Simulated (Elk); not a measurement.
# Pr: computed DOS

```cif
data_structure
_symmetry_space_group_name_H-M 'P 1'
_symmetry_Int_Tables_number 1
_cell_length_a 3.4507
_cell_length_b 3.4507
_cell_length_c 3.4507
_cell_angle_alpha 60.000
_cell_angle_beta 60.000
_cell_angle_gamma 60.000
_cell_volume 29.05
loop_
_atom_site_label
_atom_site_type_symbol
_atom_site_fract_x
_atom_site_fract_y
_atom_site_fract_z
_atom_site_occupancy
Pr1 Pr 0.00000 0.00000 0.00000 1
```

The runs use the primitive cell with vectors (0.000, 2.440, 2.440), (2.440, 0.000, 2.440), (2.440, 2.440, 0.000) Å, to which the k mesh refers.

The geometry is COD entry 1539014, unchecked; take it as a test cell.

Where the f shell is localised, expect the real compound to differ from this run without U.

Runs of this kind can end on a higher state of the open shell or of the magnetic order, so this needn't be the ground state of the method.

Spin–orbit coupling is left out, though it moves levels of the heavy atoms by tenths of an eV or more.

These are results of DFT, PBE, all-electron APW+lo, Dirac cores, scalar-relativistic bands (Elk 11.2.3 with local patches), not measurements.

Settings: a Γ-centred 12×12×12 k mesh, Fermi–Dirac smearing of 0.0544 eV, R·Kmax = 8 on the mean sphere radius, lmax = 10, spin-polarised from start moments Pr up, ending with a cell moment of 2.63 μB; no run of a second program bears this one out, and levels, gaps and moments can depend on Elk's basis and start.

Question: Which of the resolved shells contributes most within 0.3 eV of the Fermi level?

Answer: Pr f, with 81 % of all states there; Pr d follows with 7 %.

Question: Where is the centre of the filled Pr f states between -15 eV and the top of the filled states?

Answer: -0.32 eV from the Fermi level.

Question: Tabulate the density of states.

Answer: States per eV and cell, averaged over 0.4 eV, from -3.6 to 0.8 eV, with energies (bin centres) from the Fermi level; empty bins are left out. The partial columns, the largest 5 alone, are parts inside the muffin-tin spheres by angular momentum, or the part between the spheres (interstitial), summed over atoms of an element and both spins.
```
E (eV)  spin-up  spin-down  Pr f  interstitial  Pr d  Pr s  Pr p
  -3.5     0.01       0.00  0.00          0.01  0.00  0.00  0.00
  -3.1     0.03       0.00  0.00          0.02  0.00  0.01  0.00
  -2.7     0.05       0.01  0.00          0.04  0.00  0.02  0.00
  -2.3     0.18       0.03  0.00          0.12  0.04  0.03  0.01
  -2.0     0.53       0.08  0.02          0.34  0.17  0.07  0.01
  -1.6     1.00       0.23  0.07          0.64  0.39  0.10  0.03
  -1.2     0.99       0.58  0.14          0.77  0.52  0.10  0.04
  -0.8     0.86       1.00  0.32          0.81  0.59  0.08  0.05
  -0.4     2.84       0.87  2.13          0.85  0.61  0.05  0.06
   0.0     5.79       0.63  5.21          0.68  0.44  0.03  0.06
   0.4     5.61       1.09  5.45          0.69  0.44  0.03  0.09
   0.7     3.83       1.13  4.03          0.50  0.35  0.02  0.06
```

The Elk run behind this took 1.9 min (wall time) on one thread of Arm Neoverse V1. The command was `OMP_NUM_THREADS=1 elk`. The host was shared, so the time is rough.
